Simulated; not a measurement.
# Hf (Fm-3m): notebook

Runs on Hf. Level: LDA. Tasks: relaxation of cell and atoms.

Program: an electronic-structure code. These are calculated values, not measurements. Logs are shortened: lines on timing, memory, paths and dates and some standing lists are left out, and cuts for length are marked.

### Step 1. The structure

The structure is cubic, space group Fm-3m (No. 225). Conventional cell: a = 4.440 Å, b = 4.440 Å, c = 4.440 Å, α = 90.00°, β = 90.00°, γ = 90.00°. Hf (site symmetry m-3m) has 12 Hf at 3.14 Å as nearest neighbours.

This isn't the form of Hf at room conditions, which is hcp.

### Step 2. Relaxation of cell and atoms, LDA, target pressure 10 GPa, at which the enthalpy is minimised

Contents of input.yaml:

```yaml
crystal:
  lattice:
    - [0.0, 2.22, 2.22]
    - [2.22, 0.0, 2.22]
    - [2.22, 2.22, 0.0]
  atoms:
    - { symbol: Hf, position: [0.0, 0.0, 0.0] }
hamiltonian:
  xc: lda
  pseudopotentials: { kind: paw }
kpoints:
  mp_grid: { grid: [10, 10, 10] }
scf:
  occupations: { method: fermi_dirac, width: 0.05 }
output:
  forces: true
  stress: true
  eigenvalues: true
relax:
  f_tol: 0.01
  max_steps: 40
  cell: { stress_tol: 0.05, p_target: 10.0 }
```

Potentials or basis: built-in PAW.

On the command line:

```sh
dft run input.yaml --threads 2 --pin off --max-ram 5632MiB --backend cpu --events-out ev --progress --plain --runs-dir out
```

The program printed:

```text
Warning: RAYON_NUM_THREADS=2 ignored (pool sized by the plan → 2); use --threads N
Engine: dft, aarch64-unknown-linux-gnu
Pseudopotentials: kind: paw
Pseudopotential: Hf, paw, valence charge 26, recommended cutoff 420 eV (normal), Hf.paw
Functional definition: SPW92
  exchange = slater_x
  correlation = pw_c
Crystal: 1 atoms, lattice volume = 21.882 Å³
Basis set: ecut = 420 eV, 411 PW (Γ)
Bands: 17, of which v1, the nominal top of the filled ones, is band 13 counted from 1 (12 counted from 0)
Symmetry: 48 space group operations
Space group: Fm-3m (ITA 225), of the structure as read, at distance tolerance 2.8e-5 Å
k-points: 47 of 1000
Non-local potential: Hf, projectors of the file, l = 0: 3, l = 1: 2, l = 2: 2, l = 3: 3
PAW form: soft (Blöchl's): semilocal exchange-correlation on the pseudo side does not see the compensation charge
PAW frozen core: Hf, regenerated for the run's functional, and the local potential with it (the file was generated under x = pbe(κ = 0.804, μ = 0.2195149727645171), c = pbe(β = 0.06672455060314922))
PAW one-centre angular grid: Hf, 590 points (default); XC on 64 Gauss nodes
Initial density: superposition of atomic densities (neutral atoms: chi_scale 0, normalization atom), corrected by the library's trained network
Initial wavefunctions: pseudopotential atomic-orbital guess
Functional: x = slater, c = lda
SCF iter   1: F=—  HF=-15476.781017 eV  |F-HF|=—  |Δ(HF+E_count)|=         —  Δρ=4.21e-3  dr2=1.85e-3  ethr=1.77e-3  ⟨swp⟩=5.1  Hψ=3403  notcnv=0
preconditioner: auto → none  [metal: Δε(μ)=0.087 eV  Ē_g=18.562 eV  σ=0.050 eV  W_gap=0.36  n_scr=8 (ndim 8)  ℏωp=38.9 eV  f_vac=0.000  D(μ)=1.22/eV (n_scr^D=14)  sad-step TF]
SCF iter   2: F=—  HF=-15476.780737 eV  |F-HF|=—  |Δ(HF+E_count)|=   2.80e-4  Δρ=2.61e-3  dr2=7.87e-4  ethr=7.13e-6  ⟨swp⟩=2.0  Hψ=1555  notcnv=0
SCF iter   3: F=—  HF=-15476.780698 eV  |F-HF|=—  |Δ(HF+E_count)|=   3.91e-5  Δρ=9.33e-4  dr2=8.66e-5  ethr=3.03e-6  ⟨swp⟩=2.0  Hψ=1157  notcnv=0
SCF iter   4: F=—  HF=-15476.780702 eV  |F-HF|=—  |Δ(HF+E_count)|=   4.31e-6  Δρ=4.89e-5  dr2=1.43e-7  ethr=3.33e-7  ⟨swp⟩=2.8  Hψ=1376  notcnv=0
iter 5 did not close the SCF: its close was put off for the readings that it lacked (scf_convergence_deferred on its scf_iter line)
SCF iter   5: F=-15476.780702 eV  HF=-15476.780702 eV  |F-HF|=2.01e-8  |Δ(HF+E_count)|=   4.58e-7  Δρ=1.17e-5  dr2=9.83e-9  ethr=5.52e-10  ⟨swp⟩=3.1  Hψ=1674  notcnv=0
SCF iter   6: F=-15476.780702 eV  HF=-15476.780702 eV  |F-HF|=5.13e-10  |Δ(HF+E_count)|=   6.76e-9  Δρ=2.02e-6  dr2=5.75e-10  ethr=3.78e-11  ⟨swp⟩=2.9  Hψ=3103  notcnv=0
SCF 1 converged in 6 iterations: F = -15476.780702 eV  dr2 = 5.75e-10
relax step   1: F+E_penalty+E_count = -15476.78070188 eV  Δ(F+E_penalty+E_count) = +0.000e0 eV  max|allowed force component| = 0.000e0 eV/Å  Δτ_max = 0.0000 Å  P = -5.737 GPa  Ω = 21.882 Å³  (6 SCF iters, dr2 threshold 1.00e-7 eV, accepted)
Crystal: 1 atoms, lattice volume = 18.835 Å³
Basis set: ecut = 420 eV, 339 PW (Γ)
Initial density: handed on by an earlier stage of this run
Initial wavefunctions: those handed on with the density
iter 1 solved again at ethr=5.67e-6 eV; its pass at ethr=3.10e-3 eV (dr2=1.47e-3 eV) is discarded
SCF iter   1: F=—  HF=-15476.726774 eV  |F-HF|=—  |Δ(HF+E_count)|=         —  Δρ=4.44e-3  dr2=1.65e-3  ethr=5.67e-6  ⟨swp⟩=2.0  Hψ=4912  notcnv=0
preconditioner: auto → none  [metal: Δε(μ)=0.057 eV  Ē_g=18.818 eV  σ=0.050 eV  W_gap=0.27  n_scr=8 (ndim 8)  ℏωp=41.9 eV  f_vac=0.000  D(μ)=1.64/eV (n_scr^D=14)]
SCF iter   2: F=—  HF=-15476.725727 eV  |F-HF|=—  |Δ(HF+E_count)|=   1.05e-3  Δρ=1.22e-3  dr2=1.35e-4  ethr=5.67e-6  ⟨swp⟩=2.0  Hψ=1514  notcnv=0
SCF iter   3: F=—  HF=-15476.725658 eV  |F-HF|=—  |Δ(HF+E_count)|=   6.89e-5  Δρ=6.69e-4  dr2=1.84e-5  ethr=5.20e-7  ⟨swp⟩=2.3  Hψ=1450  notcnv=0
SCF iter   4: F=—  HF=-15476.725710 eV  |F-HF|=—  |Δ(HF+E_count)|=   5.11e-5  Δρ=1.72e-4  dr2=1.58e-6  ethr=7.07e-8  ⟨swp⟩=2.0  Hψ=1407  notcnv=0
SCF iter   5: F=—  HF=-15476.725711 eV  |F-HF|=—  |Δ(HF+E_count)|=   1.66e-6  Δρ=3.11e-5  dr2=3.31e-8  ethr=3.85e-10  ⟨swp⟩=3.6  Hψ=3859  notcnv=0
SCF iter   6: F=-15476.725711 eV  HF=-15476.725711 eV  |F-HF|=6.29e-10  |Δ(HF+E_count)|=   1.40e-7  Δρ=2.73e-6  dr2=2.70e-10  ethr=1.27e-10  ⟨swp⟩=5.0  Hψ=3414  notcnv=0
SCF 2 converged in 6 iterations: F = -15476.725711 eV  dr2 = 2.70e-10
relax step   2: F+E_penalty+E_count = -15476.72571134 eV  Δ(F+E_penalty+E_count) = +5.499e-2 eV  max|allowed force component| = 0.000e0 eV/Å  Δτ_max = 0.0000 Å  P = +13.558 GPa  Ω = 18.835 Å³  energy of the carried Pulay correction = +6.542e-4 eV  (6 SCF iters, dr2 threshold 1.00e-7 eV, accepted)
Crystal: 1 atoms, lattice volume = 19.331 Å³
iter 1 solved again at ethr=2.62e-7 eV; its pass at ethr=3.10e-3 eV (dr2=6.81e-5 eV) is discarded
SCF iter   1: F=—  HF=-15476.761351 eV  |F-HF|=—  |Δ(HF+E_count)|=         —  Δρ=9.27e-4  dr2=8.00e-5  ethr=2.62e-7  ⟨swp⟩=2.2  Hψ=4806  notcnv=0
preconditioner: auto → none  [metal: Δε(μ)=0.038 eV  Ē_g=18.865 eV  σ=0.050 eV  W_gap=0.18  n_scr=8 (ndim 8)  ℏωp=41.4 eV  f_vac=0.000  D(μ)=1.55/eV (n_scr^D=14)]
SCF iter   2: F=—  HF=-15476.761304 eV  |F-HF|=—  |Δ(HF+E_count)|=   4.76e-5  Δρ=2.46e-4  dr2=5.46e-6  ethr=2.62e-7  ⟨swp⟩=2.0  Hψ=1407  notcnv=0
SCF iter   3: F=—  HF=-15476.761300 eV  |F-HF|=—  |Δ(HF+E_count)|=   3.79e-6  Δρ=1.41e-4  dr2=9.63e-7  ethr=2.10e-8  ⟨swp⟩=2.3  Hψ=1386  notcnv=0
SCF iter   4: F=—  HF=-15476.761302 eV  |F-HF|=—  |Δ(HF+E_count)|=   1.76e-6  Δρ=3.97e-5  dr2=6.14e-8  ethr=3.85e-10  ⟨swp⟩=3.4  Hψ=3674  notcnv=0
SCF iter   5: F=-15476.761302 eV  HF=-15476.761302 eV  |F-HF|=2.96e-9  |Δ(HF+E_count)|=   1.49e-7  Δρ=7.36e-6  dr2=2.11e-9  ethr=2.36e-10  ⟨swp⟩=4.6  Hψ=3134  notcnv=0
SCF 3 converged in 5 iterations: F = -15476.761302 eV  dr2 = 2.11e-9
relax step   3: F+E_penalty+E_count = -15476.76130172 eV  Δ(F+E_penalty+E_count) = -3.559e-2 eV  max|allowed force component| = 0.000e0 eV/Å  Δτ_max = 0.0000 Å  P = +9.565 GPa  Ω = 19.331 Å³  energy of the carried Pulay correction = +5.411e-4 eV  (5 SCF iters, dr2 threshold 1.00e-7 eV, accepted)
Crystal: 1 atoms, lattice volume = 19.276 Å³
iter 1 solved again at ethr=3.54e-10 eV; its pass at ethr=3.10e-3 eV (dr2=9.19e-8 eV) is discarded
SCF iter   1: F=—  HF=-15476.757940 eV  |F-HF|=—  |Δ(HF+E_count)|=         —  Δρ=9.72e-5  dr2=8.84e-7  ethr=3.54e-10  ⟨swp⟩=3.1  Hψ=4926  notcnv=0
eigensolver tolerance schedule calibrated: the retry pair's looser diagonalisation under-reported the residual by θ = 0.90 (0.13/decade); ethr = c·dr2/N_el runs at the constant in force after the calibration composes with the one it found (an armed cap, an earlier calibration), c = 6.0e-2
preconditioner: auto → none  [metal: Δε(μ)=0.043 eV  Ē_g=18.850 eV  σ=0.050 eV  W_gap=0.21  n_scr=8 (ndim 8)  ℏωp=41.4 eV  f_vac=0.000  D(μ)=1.56/eV (n_scr^D=14)]
SCF iter   2: F=—  HF=-15476.757939 eV  |F-HF|=—  |Δ(HF+E_count)|=   5.34e-7  Δρ=2.25e-5  dr2=4.47e-8  ethr=2.31e-10  ⟨swp⟩=2.9  Hψ=3522  notcnv=0
SCF iter   3: F=-15476.757939 eV  HF=-15476.757939 eV  |F-HF|=1.24e-9  |Δ(HF+E_count)|=   5.22e-8  Δρ=1.39e-5  dr2=9.60e-9  ethr=1.03e-10  ⟨swp⟩=4.3  Hψ=2597  notcnv=0
SCF 4 converged in 3 iterations: F = -15476.757939 eV  dr2 = 9.60e-9
relax step   4: F+E_penalty+E_count = -15476.75793915 eV  Δ(F+E_penalty+E_count) = +3.363e-3 eV  max|allowed force component| = 0.000e0 eV/Å  Δτ_max = 0.0000 Å  P = +9.991 GPa  Ω = 19.276 Å³  energy of the carried Pulay correction = +5.536e-4 eV  (3 SCF iters, dr2 threshold 1.00e-7 eV, accepted)
Initial wavefunctions: pseudopotential atomic-orbital guess (no wavefunctions were taken with the density)
iter 1 solved again at ethr=5.65e-9 eV; its pass at ethr=3.10e-3 eV (dr2=1.47e-6 eV) is discarded
SCF iter   1: F=—  HF=-15476.757460 eV  |F-HF|=—  |Δ(HF+E_count)|=         —  Δρ=1.32e-4  dr2=3.92e-7  ethr=5.65e-9  ⟨swp⟩=3.9  Hψ=6180  notcnv=0
preconditioner: auto → none  [metal: Δε(μ)=0.043 eV  Ē_g=18.852 eV  σ=0.050 eV  W_gap=0.21  n_scr=8 (ndim 8)  ℏωp=41.4 eV  f_vac=0.000  D(μ)=1.56/eV (n_scr^D=14)]
SCF iter   2: F=—  HF=-15476.757458 eV  |F-HF|=—  |Δ(HF+E_count)|=   1.67e-6  Δρ=8.58e-5  dr2=5.60e-7  ethr=1.51e-9  ⟨swp⟩=3.0  Hψ=1669  notcnv=0
SCF iter   3: F=—  HF=-15476.757458 eV  |F-HF|=—  |Δ(HF+E_count)|=   2.29e-7  Δρ=4.19e-5  dr2=4.86e-8  ethr=1.51e-9  ⟨swp⟩=2.0  Hψ=1407  notcnv=0
SCF iter   4: F=—  HF=-15476.757458 eV  |F-HF|=—  |Δ(HF+E_count)|=   2.18e-8  Δρ=1.25e-5  dr2=3.99e-9  ethr=1.87e-10  ⟨swp⟩=2.1  Hψ=1172  notcnv=0
SCF iter   5: F=—  HF=-15476.757458 eV  |F-HF|=—  |Δ(HF+E_count)|=   4.18e-9  Δρ=1.10e-6  dr2=2.87e-11  ethr=1.53e-11  ⟨swp⟩=2.2  Hψ=1375  notcnv=0
SCF iter   6: F=-15476.757458 eV  HF=-15476.757458 eV  |F-HF|=5.46e-12  |Δ(HF+E_count)|=  4.18e-11  Δρ=8.05e-8  dr2=2.96e-13  ethr=1.00e-12  ⟨swp⟩=5.9  Hψ=3653  notcnv=0
SCF 5 converged in 6 iterations: F = -15476.757458 eV  dr2 = 2.96e-13
relax step   5: F+E_penalty+E_count = -15476.75745784 eV  Δ(F+E_penalty+E_count) = +4.813e-4 eV  max|allowed force component| = 0.000e0 eV/Å  Δτ_max = 0.0000 Å  P = +9.979 GPa  Ω = 19.276 Å³  stress off target by 2.07e-2 GPa  SCF on the basis re-selected at this cell (its energy is not comparable with the rows above)  (6 SCF iters)
basis re-selected at this cell: Δ(F+E_penalty+E_count) = +4.813e-4 eV, ΔP = -0.012 GPa vs the last step (what re-selecting the basis moved, of the pressure what is left beyond the Pulay correction that the steps carried, after the strain that the cell walked since its last selection, with what the two solves' SCF thresholds leave and, on support functions, any second-order correction that the steps lacked; it is no measure of the basis error at this ecutwfc). This SCF's stress stands 2.07e-2 GPa from its target on what of the cell is left free (relax.cell.stress_tol is 5.00e-2 GPa) and its largest allowed force component is 0.00e0 eV/Å (relax.f_tol is 1.00e-2 eV/Å): within both
SCF converged after 6 iterations
Free energy (F): -15476.757458 eV
Harris-Foulkes:  -15476.757458 eV  (|F-HF|=5.46e-12)
Internal energy: -15476.745186 eV  (E = F + TS)
E sigma→0 (E₀):  -15476.751322 eV
Entropy (-TS):   -0.012272 eV (-12.272 meV/atom)
Fermi energy:    22.863758 eV
--- Per-component energies (eV) ---
  E_band       = 123.944263
  E_kinetic    = 431.149688
  E_local      = -4680.248873  (includes V_loc(G=0)·N_el)
  E_nonlocal   = -1232.120197
  E_hartree    = 2232.091689
  E_xc         = -299.834721
  E_vxc        = -269.472278  (∫ρ·V_xc dr)
  E_paw        = -6687.385175  (= ΣΔE_a)
  E_vpaw       = 1410.452516  (= ΣTr[D̂ρ^β])
  E_aug_tail   = -0.000002  (compensation charges beyond the density's cutoff)
  E_ewald      = -5242.854839
  E_core_change = 2.457243  (= ΣΔE_core)
  E_smearing   = -0.012272  (= −TS)
  E_closure    = -0.000000  (closes the sum)
  Σ components = -15476.757458   (vs F -15476.757458, Δ=0.00e0)
--- Forces (eV/Å), atoms counted from 1 ---
  atom   1  Hf    -0.00000000     0.00000000    -0.00000000
  max |Σ_I F_I| component: 5.92e-31 eV/Å
--- Stress (GPa, compression-positive) ---
        9.979345      -0.000000       0.000000
       -0.000000       9.979345       0.000000
        0.000000       0.000000       9.979345
  P = ⅓ Tr σ = 9.9793 GPa (99.793 kbar)
--- Band table (eV; the first three rows and the last of 47) ---
  k-point 0: bands = ["-38.5543", "-6.6407", "-6.6407", "-6.6407", "11.4532", "11.4979", "11.4979", "11.4979", "11.6078", "11.6078", "11.6078", "15.2041", "24.2100", "24.2100", "24.2100", "27.5280", "27.5280"]
  k-point 1: bands = ["-38.5427", "-6.7792", "-6.6575", "-6.6575", "11.4607", "11.4959", "11.5038", "11.5038", "11.5970", "11.5970", "11.6082", "15.6185", "23.8341", "24.4024", "24.4024", "27.3211", "27.3211"]
  k-point 2: bands = ["-38.5123", "-7.1289", "-6.7011", "-6.7011", "11.4725", "11.5002", "11.5182", "11.5182", "11.5715", "11.5715", "11.6093", "16.7054", "23.1398", "24.6748", "24.6748", "27.2188", "27.2188"]
  k-point 46: bands = ["-38.3916", "-7.6263", "-7.3898", "-7.1353", "11.5065", "11.5152", "11.5158", "11.5454", "11.5508", "11.5520", "11.5820", "20.4101", "21.6496", "23.3553", "26.0843", "30.9423", "33.4879"]
--- Relaxed structure (4 steps of the walk, 4 accepted, 1 SCFs on fresh bases) ---
  F+E_penalty+E_count = -15476.75745784 eV   max|allowed force component| = 0.000e0 eV/Å   (the final SCF, on the basis selected at the relaxed cell)
  cell:  # Å, volume = 19.2762 Å³
    - [3.413501186099975e-34, 2.1281240827973273, 2.1281240827973273]
    - [2.1281240827973273, -1.6818708467956147e-34, 2.1281240827973273]
    - [2.1281240827973273, 2.1281240827973273, 2.22922526439182e-34]
  atoms:
    - { symbol: Hf, position: [0.0, 0.0, 0.0] }
```

It took 3.1 s on 2 threads of Arm Neoverse V2, shared host; peak memory 0.29 GiB.

What came out:

```
Free energy                                            : -15476.7575 eV
Relaxed volume                                         : 19.28 Å³/atom
Relaxed cell                                           : a = 3.010 Å, b = 3.010 Å, c = 3.010 Å, α = 60.00°, β = 60.00°, γ = 60.00°
Space group after relaxing (to 0.05 Å)                 : Fm-3m (No. 225)
Energy change on relaxing (the enthalpy is what falls) : +23.2 meV/atom
Ionic steps                                            : 5
Pressure after relaxing                                : 10.0 GPa
Band gap on the k mesh                                 : none (metal or under the smearing width)
```

Step by step:
```tsv
step	energy change (eV)	largest force (eV/Å)	volume (Å³)
1	0.0000	0.0000	21.88
2	0.0550	0.0000	18.84
3	0.0194	0.0000	19.33
4	0.0228	0.0000	19.28
5	0.0232	0.0000	19.28
```

Final structure:
```
Hf
1.0
     0.00000    2.12812    2.12812
     2.12812    0.00000    2.12812
     2.12812    2.12812    0.00000
Hf
1
Direct
  0.00000 0.00000 0.00000
```

Levels at points of the mesh, in eV from the Fermi level:
```csv
k point,band 9,band 10,band 11,band 12,band 13,band 14,band 15,band 16,band 17
"(0.00, 0.00, 0.00)",-11.26,-11.26,-11.26,-7.66,1.35,1.35,1.35,4.66,4.66
"(0.00, 0.00, -0.50)",-11.29,-11.29,-11.25,-4.11,1.06,1.06,1.30,7.27,7.27
"(0.00, -0.50, -0.50)",-11.31,-11.31,-11.28,-3.95,-2.76,3.55,7.28,8.07,8.07
```

Caveat: the plane-wave basis is chosen anew once the cell has moved, so the energies of steps on either side of that aren't comparable; the PAW data sets come from PBE, with cores solved anew for the run's functional, which leaves a small shift of forces and pressure.

### Step 3. Relaxation of cell and atoms, LDA, target pressure 20 GPa, at which the enthalpy is minimised

Edit input.yaml of step 2 so:

```diff
@@ -18,2 +18,6 @@
   eigenvalues: true
+  write_density: true
+  write_potential: true
+  elf: true
+  volumetric_format: npy
 relax:
@@ -21,2 +25,2 @@
   max_steps: 40
-  cell: { stress_tol: 0.05, p_target: 10.0 }
+  cell: { stress_tol: 0.05, p_target: 20.0 }
```

Potentials or basis: built-in PAW.

On the command line:

```sh
dft run input.yaml --threads 2 --pin off --max-ram 5632MiB --backend cpu --events-out ev --progress --plain --runs-dir out
```

Run time: 4.4 s. Hardware: 2 threads of Arm Neoverse V2, shared host; peak memory 0.3 GiB.

The run converged. Its results:

| Quantity | Value |
| --- | --- |
| Free energy | -15476.6510 eV |
| Relaxed volume | 18.12 Å³/atom |
| Relaxed cell | a = 2.948 Å, b = 2.948 Å, c = 2.948 Å, α = 60.00°, β = 60.00°, γ = 60.00° |
| Space group after relaxing (to 0.05 Å) | Fm-3m (No. 225) |
| Energy change on relaxing (the enthalpy is what falls) | +129.7 meV/atom |
| Ionic steps | 7 |
| Pressure after relaxing | 20.0 GPa |
| Band gap on the k mesh | none (metal or under the smearing width) |

The path:
| step | energy change (eV) | largest force (eV/Å) | volume (Å³) |
| --- | --- | --- | --- |
| 1 | 0.0000 | 0.0000 | 21.88 |
| 2 | 0.0550 | 0.0000 | 18.84 |
| 3 | 0.1449 | 0.0000 | 18.00 |
| 4 | 0.1283 | 0.0000 | 18.13 |
| 5 | 0.1290 | 0.0000 | 18.13 |
| 6 | 0.1297 | 0.0000 | 18.12 |
| 7 | 0.1297 | 0.0000 | 18.12 |

Final structure:
```cif
data_structure
_symmetry_space_group_name_H-M 'P 1'
_symmetry_Int_Tables_number 1
_cell_length_a 2.9484
_cell_length_b 2.9484
_cell_length_c 2.9484
_cell_angle_alpha 60.000
_cell_angle_beta 60.000
_cell_angle_gamma 60.000
_cell_volume 18.12
loop_
_atom_site_label
_atom_site_type_symbol
_atom_site_fract_x
_atom_site_fract_y
_atom_site_fract_z
_atom_site_occupancy
Hf1 Hf 0.00000 0.00000 0.00000 1
```

Levels at points of the mesh, in eV from the Fermi level:
| k point | band 10 | band 11 | band 12 | band 13 | band 14 | band 15 | band 16 | band 17 |
| --- | --- | --- | --- | --- | --- | --- | --- | --- |
| (0.00, 0.00, 0.00) | -11.14 | -11.14 | -7.85 | 1.32 | 1.32 | 1.32 | 4.90 | 4.90 |
| (0.00, 0.00, -0.50) | -11.17 | -11.13 | -4.34 | 1.00 | 1.00 | 1.60 | 7.73 | 7.73 |
| (0.00, -0.50, -0.50) | -11.19 | -11.17 | -4.29 | -3.07 | 4.02 | 7.74 | 8.60 | 8.60 |

Caveat: the volume moved by over 15 %; the plane-wave basis is chosen anew once the cell has moved, so the energies of steps on either side of that aren't comparable; the PAW data sets come from PBE, with cores solved anew for the run's functional, which leaves a small shift of forces and pressure.

(Continued in part 2 of 2.)
